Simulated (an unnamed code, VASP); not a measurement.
# Cross-check of MgAl2C2 (P-3m1) between VASP and the unnamed code

Wanted: the spread between two codes on one cell, functional and k mesh. The cell is taken from a series of runs on this material, whose earlier steps may have relaxed, scaled, displaced or heated it; both programs get it as it stands.

Program: the unnamed code. Level of theory: plane waves, with VASP 6.6.1 beside it; LDA. Results are calculated unless marked as measured.

### Step 1. The structure

Symmetry: P-3m1, No. 164, trigonal system. The conventional cell has a = 3.391 Å, b = 3.391 Å, c = 5.824 Å, α = 90.00°, β = 90.00°, γ = 120.00°. Nearest to Mg lie 6 C at 2.51 Å. Al has 4 C at 2.01 to 2.21 Å nearest. C has 4 Al at 2.01 to 2.21 Å and 3 Mg at 2.51 Å nearest. Farther neighbours are not listed.

As a file:

```xyz
5
Lattice="3.3906 0.0000 0.0000 -1.6953 2.9364 0.0000 0.0000 0.0000 5.8237" Properties=species:S:1:pos:R:3 pbc="T T T"
Mg    0.0000    0.0000    0.0000
Al    1.6953    0.9788    2.0384
Al    0.0000    1.9576    3.7854
C     0.0000    1.9576    1.5729
C     1.6953    0.9788    4.2508
```

### Step 2. VASP: relaxation of cell and atoms, LDA

The relaxed volume is the usual yardstick between codes: in a stiff, nearly cubic crystal its relative difference is about their pressure difference at one cell divided by the bulk modulus.

Lines of VASP's logs that name or quote its potential files are left out.

Contents of INCAR:

```
SYSTEM = MgAl2C2
PREC = Accurate
ENCUT = 600
EDIFF = 1E-7
ISMEAR = 0
SIGMA = 0.01
LREAL = .FALSE.
LASPH = .TRUE.
NELM = 100
ALGO = Normal
ISIF = 3
LWAVE = .FALSE.
LCHARG = .FALSE.
IBRION = 2
NSW = 80
EDIFFG = -0.005
```

Contents of POSCAR:

```
MgAl2C2
1.0
    3.3906462000      0.0000000000      0.0000000000
   -1.6953231000      2.9363857000      0.0000000000
    0.0000000000      0.0000000000      5.8237160000
Mg Al C
1 2 2
Direct
    0.0000000000      0.0000000000      0.0000000000
    0.6666666700      0.3333333300      0.3500090000
    0.3333333300      0.6666666700      0.6499910000
    0.3333333300      0.6666666700      0.2700800000
    0.6666666700      0.3333333300      0.7299200000
```

Contents of KPOINTS:

```
Automatic mesh
0
G
  9 9 5
  0 0 0
```

Potentials, in the order of the species: Mg, Al and C (LDA family, release 64).

The run is started by

```bash
> mpirun -np 1 vasp_std > vasp.out
```

Numbers of over 12 decimals in the logs are rounded to 6 here.

The program printed:

```text
[banner, memory and clock lines left out]
POSCAR found type information on POSCAR MgAlC
 POSCAR found :  3 types and       5 ions
 LDA part: xc-table for (Slater(with rela. corr.)+CA(PZ))
 , standard interpolation
 POSCAR, INCAR and KPOINTS ok, starting setup
 FFT: planning ... GRIDC
 FFT: planning ... GRID_SOFT
 FFT: planning ... GRID
 WAVECAR not read
 entering main loop
N       E                     dE             d eps       ncg     rms          rms(c)
DAV:   1     0.390648017843E+02    0.39065E+02   -0.75149E+03  1200   0.127E+03
DAV:   2    -0.314379722963E+02   -0.70503E+02   -0.64570E+02  1828   0.179E+02
DAV:   3    -0.355912225912E+02   -0.41533E+01   -0.41306E+01  1572   0.463E+01
DAV:   4    -0.356566513598E+02   -0.65429E-01   -0.65377E-01  1476   0.673E+00
DAV:   5    -0.356578389607E+02   -0.11876E-02   -0.11874E-02  1520   0.921E-01    0.103E+01
DAV:   6    -0.311974266630E+02    0.44604E+01   -0.16033E+01  1464   0.236E+01    0.314E+00
DAV:   7    -0.311044291699E+02    0.92997E-01   -0.64923E-01  1468   0.584E+00    0.203E+00
DAV:   8    -0.310505760169E+02    0.53853E-01   -0.90995E-02  1384   0.249E+00    0.295E-01
DAV:   9    -0.310483994119E+02    0.21766E-02   -0.13383E-02  1456   0.784E-01    0.139E-01
DAV:  10    -0.310482544570E+02    0.14495E-03   -0.56463E-04  1480   0.183E-01    0.715E-02
DAV:  11    -0.310482407922E+02    0.13665E-04   -0.72600E-05  1476   0.635E-02    0.256E-02
DAV:  12    -0.310482372285E+02    0.35637E-05   -0.43863E-05  1468   0.407E-02    0.815E-03
DAV:  13    -0.310482362391E+02    0.98948E-06   -0.28433E-06  1440   0.114E-02    0.367E-03
DAV:  14    -0.310482361791E+02    0.59958E-07   -0.24342E-07  1192   0.379E-03
   1 F= -.31048236E+02 E0= -.31048236E+02  d E =-.310482E+02
[...]
2 F= -.31080529E+02 E0= -.31080529E+02  d E =-.322930E-01
[...]
3 F= -.31101816E+02 E0= -.31101816E+02  d E =-.535797E-01
[...]
4 F= -.31105270E+02 E0= -.31105270E+02  d E =-.345395E-02
[...]
5 F= -.31105908E+02 E0= -.31105908E+02  d E =-.409251E-02
[...]
6 F= -.31106155E+02 E0= -.31106155E+02  d E =-.246508E-03
       N       E                     dE             d eps       ncg     rms          rms(c)
DAV:   1    -0.311061978179E+02   -0.42880E-04   -0.58115E-03  1208   0.648E-01    0.155E-02
DAV:   2    -0.311061882581E+02    0.95598E-05   -0.11702E-04  1512   0.946E-02    0.921E-03
DAV:   3    -0.311061855169E+02    0.27411E-05   -0.12977E-05  1708   0.306E-02    0.311E-03
DAV:   4    -0.311061855387E+02   -0.21814E-07   -0.25362E-06  1420   0.113E-02    0.161E-03
DAV:   5    -0.311061855013E+02    0.37388E-07   -0.12465E-07   920   0.304E-03
   7 F= -.31106186E+02 E0= -.31106186E+02  d E =-.277073E-03
[... lines that VASP prints between these steps are left out, but for these:]
 reached required accuracy - stopping structural energy minimisation
```

From OUTCAR (step 2):

```text
 ion  position               nearest neighbor table
   1  0.000  0.000  0.000-   4 2.51   5 2.51   4 2.51   5 2.51   5 2.51   4 2.51   2 2.83   3 2.83
                             3 2.83   2 2.83   3 2.83   2 2.83
   2  0.667  0.333  0.350-   4 2.01   4 2.01   4 2.01   5 2.21   3 2.62   3 2.62   3 2.62   1 2.83
                             1 2.83   1 2.83
   3  0.333  0.667  0.650-   5 2.01   5 2.01   5 2.01   4 2.21   2 2.62   2 2.62   2 2.62   1 2.83
                             1 2.83   1 2.83
   4  0.333  0.667  0.270-   2 2.01   2 2.01   2 2.01   3 2.21   1 2.51   1 2.51   1 2.51
   5  0.667  0.333  0.730-   3 2.01   3 2.01   3 2.01   2 2.21   1 2.51   1 2.51   1 2.51

----------------------------------------------------------------------------------------

  volume of cell :      57.9823

  direct lattice vectors                    reciprocal lattice vectors
     3.390646200  0.000000000  0.000000000     0.294929032  0.170277358  0.000000000
    -1.695323100  2.936385700  0.000000000     0.000000000  0.340554717  0.000000000
     0.000000000  0.000000000  5.823716000     0.000000000  0.000000000  0.171711670

 Following reciprocal coordinates:
            Coordinates               Weight
  0.000000  0.000000  0.000000      1.000000
  0.111111  0.000000  0.000000      6.000000
  0.222222 -0.000000  0.000000      6.000000
  0.333333 -0.000000  0.000000      6.000000
  0.444444 -0.000000  0.000000      6.000000
  0.111111  0.111111  0.000000      6.000000
  0.222222  0.111111  0.000000     12.000000
  0.333333  0.111111  0.000000     12.000000
  0.444444  0.111111  0.000000      6.000000
  0.222222  0.222222  0.000000      6.000000
  0.333333  0.222222  0.000000     12.000000
  0.333333  0.333333  0.000000      2.000000
[...]
10      11.2603      0.00000
     11      12.0935      0.00000
     12      13.4083      0.00000

 k-point    10 :       0.2222    0.2222    0.0000
  band No.  band energies     occupation
      1      -4.5624      2.00000
      2      -2.7283      2.00000
      3       1.6944      2.00000
      4       2.0584      2.00000
      5       2.3608      2.00000
      6       3.6939      2.00000
      7       4.6987      2.00000
      8       5.7624      2.00000
      9      10.5880      0.00000
     10      11.8812      0.00000
     11      12.2388      0.00000
     12      13.0891      0.00000

 k-point    11 :       0.3333    0.2222    0.0000
  band No.  band energies     occupation
      1      -3.7181      2.00000
      2      -2.7819      2.00000
      3       1.0728      2.00000
      4       1.9073      2.00000
      5       2.6707      2.00000
      6       3.3398      2.00000
      7       4.1570      2.00000
      8       4.8847      2.00000
      9       9.7510      0.00000
     10      11.9009      0.00000
     11      12.9171      0.00000
     12      13.5254      0.00000

 k-point    12 :       0.3333    0.3333    0.0000
  band No.  band energies     occupation
      1      -3.0954      2.00000
      2      -3.0954      2.00000
      3       1.1195      2.00000
      4       2.0768      2.00000
      5       2.0768      2.00000
      6       3.4696      2.00000
      7       4.1818      2.00000
      8       4.1818      2.00000
      9       9.2722      0.00000
     10      12.9522      0.00000
     11      12.9522      0.00000
     12      13.6610      0.00000

 [... further k-points ...]

------------------------ aborting loop because EDIFF is reached ----------------------------------------

  FORCE on cell =-STRESS in cart. coord.  units (eV):
  Direction    XX          YY          ZZ          XY          YZ          ZX
  --------------------------------------------------------------------------------------
  augment    -1.94494    -1.94494    -1.77333    -0.00000     0.00000    -0.00000
  -------------------------------------------------------------------------------------
  Total       -0.0156891     -0.0156891      0.0038112      0.0000000      0.0000000      0.0000000
  in kB       -0.4550724     -0.4550724      0.1105460      0.0000000      0.0000000      0.0000000
  external PRESSURE =      -0.2665329 kB  Pullay stress =       0.0000000 kB

 VOLUME and BASIS-vectors are now :
 -----------------------------------------------------------------------------
  energy-cutoff  :      600.00
  volume of cell :       55.24
      direct lattice vectors                 reciprocal lattice vectors
     3.346979058  0.000000000  0.000000000     0.298776892  0.172498921 -0.000000000
    -1.673489529  2.898568847  0.000000000     0.000000000  0.344997843 -0.000000000
     0.000000000  0.000000000  5.693662672     0.000000000 -0.000000000  0.175633868

 POSITION                                       TOTAL-FORCE (eV/Angst)
 -----------------------------------------------------------------------------------
     -1.67349      2.89857      0.00000        -0.000000     -0.000000      0.000000
      1.67349      0.96619      1.98909        -0.000000      0.000000      0.003294
     -0.00000      1.93238      3.70457        -0.000000     -0.000000     -0.003294
     -0.00000      1.93238      1.52820         0.000000     -0.000000     -0.002814
      1.67349      0.96619      4.16546        -0.000000      0.000000      0.002814
 -----------------------------------------------------------------------------------
    total drift:                               -0.000000      0.000000      0.000000

  FREE ENERGIE OF THE ION-ELECTRON SYSTEM (eV)
  ---------------------------------------------------
  free  energy   TOTEN  =       -31.1061855013 eV

  energy  without entropy=      -31.1061855013  energy(sigma->0) =      -31.10618550

 reached required accuracy - stopping structural energy minimisation

[... 12 further parts left out ...]
```

### Step 3. The unnamed code: relaxation of cell and atoms, LDA

The unnamed code runs on its default PAW (the set named soft_2) files.

The same cell, functional (in two slightly different forms) and mesh now go to the unnamed code.

Contents of input.yaml:

```yaml
crystal:
  lattice:
    - [3.3906462, 0.0, 0.0]
    - [-1.6953231, 2.9363857, 0.0]
    - [0.0, 0.0, 5.823716]
  atoms:
    - { symbol: Mg, position: [0.0, 0.0, 0.0] }
    - { symbol: Al, position: [0.66666667, 0.33333333, 0.350009] }
    - { symbol: Al, position: [0.33333333, 0.66666667, 0.649991] }
    - { symbol: C, position: [0.33333333, 0.66666667, 0.27008] }
    - { symbol: C, position: [0.66666667, 0.33333333, 0.72992] }
basis:
  ecutwfc: 420
  xc_grid: 2
hamiltonian:
  xc: lda
kpoints:
  mp_grid: { grid: [9, 9, 5] }
scf:
  occupations: { method: fixed }
  max_iter: 100
relax:
  f_tol: 0.005
  max_steps: 60
  cell: {}
output:
  forces: true
  stress: true
checkpoint:
  write: "../cell.run"
  compress: false
  write_wavefunctions: false
  write_every: 100000
```

The run is started by

```bash
> dft run input.yaml --threads 4 --pin off --max-ram 6594MiB --backend cpu --events-out ev --progress --plain --runs-dir out
```

The program printed:

```text
Engine: dft, aarch64-unknown-linux-gnu
Pseudopotentials: kind: paw
Pseudopotential: Mg, paw, valence charge 10, recommended cutoff 420 eV (normal), Mg.paw
Pseudopotential: Al, paw, valence charge 3, recommended cutoff 420 eV (normal), Al.paw
Pseudopotential: C, paw, valence charge 4, recommended cutoff 420 eV (normal), C.paw
Functional definition: SPW92
  exchange = slater_x
  correlation = pw_c
Crystal: 5 atoms, lattice volume = 57.982 Å³
Basis set: ecut = 420 eV, 1135 PW (Γ), exchange–correlation on 48×48×80 points (8 copies of the dense FFT grid, shifted against one another)
Bands: 17, of which v1, the nominal top of the filled ones, is band 12 counted from 1 (11 counted from 0)
Symmetry: 12 space group operations
Space group: P-3m1 (ITA 164), of the structure as read, at distance tolerance 3.9e-5 Å
k-points: 50 of 405
Non-local potential: Mg, projectors of the file, l = 0: 3, l = 1: 2, l = 2: 1
Non-local potential: Al, projectors of the file, l = 0: 2, l = 1: 2, l = 2: 1
Non-local potential: C, projectors of the file, l = 0: 2, l = 1: 2, l = 2: 1
PAW form: soft (Blöchl's): semilocal exchange-correlation on the pseudo side does not see the compensation charge
PAW frozen core: Mg, regenerated for the run's functional, and the local potential with it (the file was generated under x = pbe(κ = 0.804, μ = 0.219515), c = pbe(β = 0.066725))
PAW frozen core: Al, regenerated for the run's functional, and the local potential with it (the file was generated under x = pbe(κ = 0.804, μ = 0.219515), c = pbe(β = 0.066725))
PAW frozen core: C, regenerated for the run's functional, and the local potential with it (the file was generated under x = pbe(κ = 0.804, μ = 0.219515), c = pbe(β = 0.066725))
PAW one-centre angular grid: Mg, 110 points (default); XC on 64 Gauss nodes
PAW one-centre angular grid: Al, 110 points (default); XC on 64 Gauss nodes
PAW one-centre angular grid: C, 110 points (default); XC on 64 Gauss nodes
Initial density: superposition of atomic densities (neutral atoms: chi_scale 0, normalization atom), corrected by the library's trained network
Initial wavefunctions: pseudopotential atomic-orbital guess
Functional: x = slater, c = lda
SCF iter   1: F=—  HF=-3413.875194 eV  |F-HF|=—  |Δ(HF+E_count)|=         —  Δρ=6.84e-3  dr2=2.67e-2  ethr=1.77e-3  ⟨swp⟩=4.9  Hψ=4034  notcnv=0  defer=141
preconditioner: auto → none  [insulator: Δε(μ)=1.755 eV  Ē_g=10.057 eV  n_scr=10 (ndim 8)  ℏωp=19.5 eV  f_vac=0.000  ε∞_Penn≈4.8]
SCF iter   2: F=—  HF=-3413.865008 eV  |F-HF|=—  |Δ(HF+E_count)|=   1.02e-2  Δρ=3.26e-3  dr2=4.66e-3  ethr=1.11e-4  ⟨swp⟩=2.9  Hψ=1918  notcnv=0  defer=148
SCF iter   3: F=—  HF=-3413.863654 eV  |F-HF|=—  |Δ(HF+E_count)|=   1.35e-3  Δρ=1.20e-3  dr2=7.05e-4  ethr=1.94e-5  ⟨swp⟩=2.0  Hψ=1246  notcnv=0  defer=98
automatic band count: iteration 3 solves 16 bands in place of 17: the levels show a gap, and the empty bands left out lie too high to hold charge; the band table lists the bands solved (type scf.n_extra_bands for more)
SCF iter   4: F=—  HF=-3413.863492 eV  |F-HF|=—  |Δ(HF+E_count)|=   1.62e-4  Δρ=5.82e-4  dr2=2.65e-4  ethr=2.94e-6  ⟨swp⟩=2.0  Hψ=1141  notcnv=0  defer=98
SCF iter   5: F=—  HF=-3413.863411 eV  |F-HF|=—  |Δ(HF+E_count)|=   8.12e-5  Δρ=1.62e-4  dr2=8.89e-6  ethr=1.11e-6  ⟨swp⟩=2.3  Hψ=1058  notcnv=0  defer=4
SCF iter   6: F=—  HF=-3413.863409 eV  |F-HF|=—  |Δ(HF+E_count)|=   2.27e-6  Δρ=2.59e-5  dr2=2.18e-7  ethr=3.71e-8  ⟨swp⟩=2.3  Hψ=1256  notcnv=0
SCF iter   7: F=-3413.863409 eV  HF=-3413.863409 eV  |F-HF|=1.05e-9  |Δ(HF+E_count)|=   1.03e-8  Δρ=3.35e-6  dr2=3.10e-9  ethr=4.17e-10  ⟨swp⟩=4.0  Hψ=2594  notcnv=0
SCF 1 converged in 7 iterations: F = -3413.863409 eV  dr2 = 3.10e-9
  greatest PAW one-centre occupation: 1.000 electrons in one spin orbital (limit 2), on the Mg atom at site 0 (counted from 0), in its partial waves of l = 0
relax step   1: F+E_penalty+E_count = -3413.86340907 eV  Δ(F+E_penalty+E_count) = +0.000e0 eV  max|allowed force component| = 1.518e-1 eV/Å  Δτ_max = 0.0000 Å  P = -6.446 GPa  Ω = 57.982 Å³  (7 SCF iters, dr2 threshold 1.00e-7 eV, accepted)
[...]
relax step   6: F+E_penalty+E_count = -3413.92042362 eV  Δ(F+E_penalty+E_count) = +4.426e-6 eV  max|allowed force component| = 2.709e-5 eV/Å  Δτ_max = 0.0004 Å  P = -0.000 GPa  Ω = 55.385 Å³  energy of the carried Pulay correction = +4.264e-3 eV  (4 SCF iters, dr2 threshold 4.18e-9 eV, accepted)
[...]
relax step   7: F+E_penalty+E_count = -3413.91703183 eV  Δ(F+E_penalty+E_count) = +3.392e-3 eV  max|allowed force component| = 9.457e-4 eV/Å  Δτ_max = 0.0000 Å  P = -0.090 GPa  Ω = 55.385 Å³  stress off target by 1.07e-1 GPa  SCF on the basis re-selected at this cell (its energy is not comparable with the rows above)  (6 SCF iters)
[...]
relax step   8: F+E_penalty+E_count = -3413.91710497 eV  Δ(F+E_penalty+E_count) = -7.315e-5 eV  max|allowed force component| = 1.605e-4 eV/Å  Δτ_max = 0.0004 Å  P = -0.003 GPa  Ω = 55.349 Å³  energy of the carried Pulay correction = +6.163e-5 eV  (5 SCF iters, dr2 threshold 2.89e-8 eV, accepted)
[...]
relax step   9: F+E_penalty+E_count = -3413.91702923 eV  Δ(F+E_penalty+E_count) = +7.574e-5 eV  max|allowed force component| = 1.378e-4 eV/Å  Δτ_max = 0.0000 Å  P = -0.004 GPa  Ω = 55.349 Å³  stress off target by 6.01e-3 GPa  SCF on the basis re-selected at this cell (its energy is not comparable with the rows above)  (3 SCF iters)
basis re-selected at this cell: Δ(F+E_penalty+E_count) = +7.574e-5 eV, ΔP = -0.001 GPa vs the last step (what re-selecting the basis moved, of the pressure what is left beyond the Pulay correction that the steps carried, after the strain that the cell walked since its last selection, with what the two solves' SCF thresholds leave and, on support functions, any second-order correction that the steps lacked; it is no m [...]
SCF converged after 3 iterations
Free energy (F): -3413.917029 eV
Harris-Foulkes:  -3413.917029 eV  (|F-HF|=5.91e-12)
Internal energy: -3413.917029 eV  (E = F + TS)
E sigma→0 (E₀):  -3413.917029 eV
Fermi energy:    8.756412 eV
--- Per-component energies (eV) ---
  E_band       = -270.010470
  E_kinetic    = 309.710642
  E_local      = -1821.790881  (includes V_loc(G=0)·N_el)
  E_nonlocal   = 172.940985
  E_hartree    = 670.484034
  E_xc         = -207.546803
  E_vxc        = -220.613796  (∫ρ·V_xc dr)
  E_paw        = -1341.336258  (= ΣΔE_a)
  E_vpaw       = -51.225580  (= ΣTr[D̂ρ^β])
  E_aug_tail   = 0.000003  (compensation charges beyond the density's cutoff)
  E_ewald      = -1196.766328
  E_core_change = 0.387577  (= ΣΔE_core)
  E_smearing   = -0.000000  (= −TS)
  E_closure    = -0.000000  (closes the sum)
  Σ components = -3413.917029   (vs F -3413.917029, Δ=0.00e0)
--- Forces (eV/Å), atoms counted from 1 ---
  atom   1  Mg     0.00000000     0.00000000     0.00000000
  atom   2  Al     0.00000000     0.00000000    -0.00005119
  atom   3  Al    -0.00000000    -0.00000000     0.00005119
  atom   4  C      0.00000000     0.00000000     0.00013776
  atom   5  C     -0.00000000    -0.00000000    -0.00013776
  max |Σ_I F_I| component: 1.39e-17 eV/Å
--- Stress (GPa, compression-positive) ---
       -0.002584       0.000000      -0.000000
        0.000000      -0.002584       0.000000
       -0.000000       0.000000      -0.006012
  P = ⅓ Tr σ = -0.0037 GPa (-0.037 kbar)
--- Relaxed structure (7 steps of the walk, 7 accepted, 2 SCFs on fresh bases) ---
  F+E_penalty+E_count = -3413.91702923 eV   max|allowed force component| = 1.378e-4 eV/Å   (the final SCF, on the basis selected at the relaxed cell)
  cell:  # Å, volume = 55.3494 Å³
    - [3.346979, 0.0, 0]
    - [-1.673489, 2.898569, 0]
    - [0, 0, 5.705276]
  atoms:
    - { symbol: Mg, position: [0, 0, -1.191489060233574e-19] }
    - { symbol: Al, position: [0.666667, 0.333333, 0.349512] }
    - { symbol: Al, position: [0.333333, 0.666667, 0.650488] }
    - { symbol: C, position: [0.333333, 0.666667, 0.268934] }
    - { symbol: C, position: [0.666667, 0.333333, 0.731066] }
```

The job ended after 4.6 s (4 threads of Arm Neoverse V2, shared host).

### Step 4. Comparison

Known differences besides the potentials themselves: the two LDA forms differ slightly; fixed occupations in the unnamed code, narrow Gaussian smearing in VASP; the data sets hold 24 valence electrons in the unnamed code (on its default PAW (the set named soft_2) files) and 16 in VASP; the cutoff is 420 eV in the unnamed code and 600 eV in VASP; VASP's log shows a relativistic correction to its local exchange, the unnamed code's none; the unnamed code adds a Pulay correction to the stress that steers its cell, VASP none. Total energies have different zeros and are not compared.

Both answers:

| quantity | unnamed code | VASP | difference |
| --- | --- | --- | --- |
| volume (Å³) | 55.35 | 55.24 | +0.20 % |
| edge a after relaxation, in the typed setting (Å) | 3.347 | 3.347 | +0.00 % |
| edge c after relaxation, in the typed setting (Å) | 5.705 | 5.694 | +0.20 % |

### Step 5. Outcome

* difference in volume (relaxation of cell and atoms, LDA): 0.20 %

What this shows: The difference in volume is 0.20 % (relaxation of cell and atoms, LDA), within the 1.2 % picked in this series as the mark of a large difference, as far as the stopping tolerances let one tell. The data sets hold unlike numbers of valence electrons (24 in the unnamed code and 16 in VASP), so part of the differences may come from the potentials. Such differences can come from data sets, numerical settings and the points named under the comparisons, not from the functional's error against experiment.

[Lines on the potential files, build, host, timing and source positions are cut from VASP's logs without a mark.]

[Logs are printed without paths, hosts, clocks, repeated set-up lines and the standing remarks that a program may print on its own settings, such as how far it seeks lower states.]

[Hosts, paths, dates, database ids (printed as entryN), source tags and the programs' standing remarks are cut or masked in the printed files.]

[VASP runs that did not converge can be left out without a line of their own.]
